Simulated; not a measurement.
Runs of the program on IrO2. It takes space group Pa-3 (No. 205, cubic). Conventional cell: a = 4.903 Å, b = 4.903 Å, c = 4.903 Å, α = 90.00°, β = 90.00°, γ = 90.00°. Ir (site symmetry -3) has 6 O at 2.01 Å as nearest neighbours. O (site symmetry 3) is surrounded by 3 Ir at 2.01 Å. Measurements of this composition are mostly on another form, of space group No. 136.

```tsv
task	level	cell	smearing	gap on the mesh (eV)	pressure (GPa)	relaxed volume (Å³/atom)
single point	PBE	as given	gaussian 0.012 eV	none	(a)	-
relaxation of cell and atoms	revPBE+D4	relaxed	fermi-dirac 0.05 eV	none	0.0	9.71
relaxation of cell and atoms	RPBE+D3(BJ)	relaxed	fermi-dirac 0.05 eV	none	0.0	9.34
relaxation of cell and atoms	PBE+D4	relaxed	fermi-dirac 0.05 eV	none	0.0	9.76
relaxation of cell and atoms	BLYP	relaxed	fermi-dirac 0.05 eV	none	0.0	(b)
```

Alike in all rows: potentials or basis built-in PAW; no spin polarisation; k mesh 6 × 6 × 6; cutoff (eV) 420.

**Question.** Fill in the values left out.

**Answer.** (a) 2.8; (b) 10.33.

Caveats: the plane-wave basis is chosen anew once the cell has moved, so the energies of steps on either side of that aren't comparable (some runs); pairwise dispersion overbinds metals, which lowers pressure and volume (some runs); the PAW data sets come from PBE, with cores solved anew for the run's functional, which leaves a small shift of forces and pressure (some runs).

A k mesh can miss the band edges, and the runs leave out spin-orbit coupling on Ir.

A gap of «none» marks a metal or a gap under the smearing width.

Wall time of the runs with 12 atoms in the input: PBE single point, 3.2 s; PBE+D4 cell relaxation, 18 s; revPBE+D4 cell relaxation, 24 s; RPBE+D3(BJ) cell relaxation, 25 s; BLYP cell relaxation, 26 s. They ran on 4 threads of Arm Neoverse V1 or Arm Neoverse V2. Launch command: `dft run input.yaml --threads 4 --pin off --max-ram 11264MiB --backend cpu --events-out ev --progress --plain --runs-dir out`. This isn't a like-for-like benchmark. The hosts were shared, and the program was a development build.
